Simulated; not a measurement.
Convergence of Al3GaN4 with the plane-wave cutoff

Level of theory: DFT PBE, scalar-relativistic, plane waves, PAW.

```yaml
crystal:
  lattice:
    - [4.41379, -0.01815, 0.00816]
    - [-0.01815, 4.36511, -0.02863]
    - [0.00816, -0.02863, 4.36921]
  atoms:
    - { symbol: Al, position: [0.49011, 0.49803, 0.01123] }
    - { symbol: Al, position: [0.48950, 0.01445, 0.50144] }
    - { symbol: Al, position: [0.00050, 0.49360, 0.48643] }
    - { symbol: Ga, position: [0.00470, 0.01920, 0.00033] }
    - { symbol: N, position: [0.73343, 0.74057, 0.24056] }
    - { symbol: N, position: [0.75674, 0.28163, 0.74887] }
    - { symbol: N, position: [0.25717, 0.70842, 0.74048] }
    - { symbol: N, position: [0.27696, 0.26674, 0.26179] }
```

```
Γ-centred k-mesh               : 6×6×6
occupation rule                : Gaussian smearing, 0.02 eV
spin treatment                 : unpolarised
valence charge of the PAW sets : Al 3, Ga 13, N 5
```

The atoms stay fixed while the plane-wave cutoff is varied. ΔE is the energy extrapolated to zero smearing, less that of the reference run (600 eV). The cell was strained and its atoms displaced at random, so that forces don't vanish. Pressure is positive in compression and holds a correction for the finite cutoff (Pulay stress).

Times are rough; the reference took 32 s on 2 threads of Intel(R) Xeon(R) Processor @ 2.50GHz (Skylake/Cascade Lake), with other jobs on the host, peak memory 0.64 GiB.

(1) Tried: 200, 250, 300, 350, 420, 600 eV. From which plane-wave cutoff on does the energy per atom stay within 100, 10 and 1 meV of the reference?

## Answers

(1) 350 for 100 meV, 420 for 10 meV, none but the reference for 1 meV. The reference itself isn't shown to be converged. At 420 eV, where the energy is within 10 meV, force components already agree to within 0.002 eV/Å, where the largest force is 3.235 eV/Å.

```
cutoff (eV)  ΔE (meV/atom) P (GPa) largest change of a force component (eV/Å) gap on mesh (eV) plane waves at Γ  wall time (s)
        200           2885    22.18                                       0.248             2.362               515             10
        250            703    15.10                                       0.286             2.604               745             14
        300            155     9.97                                       0.113             2.660               999             18
        350           34.9     9.89                                       0.012             2.667              1253             18
        420           2.79    10.05                                       0.002             2.665              1663             18
        600           0.00    10.04                                       0.000             2.665              2831             32
```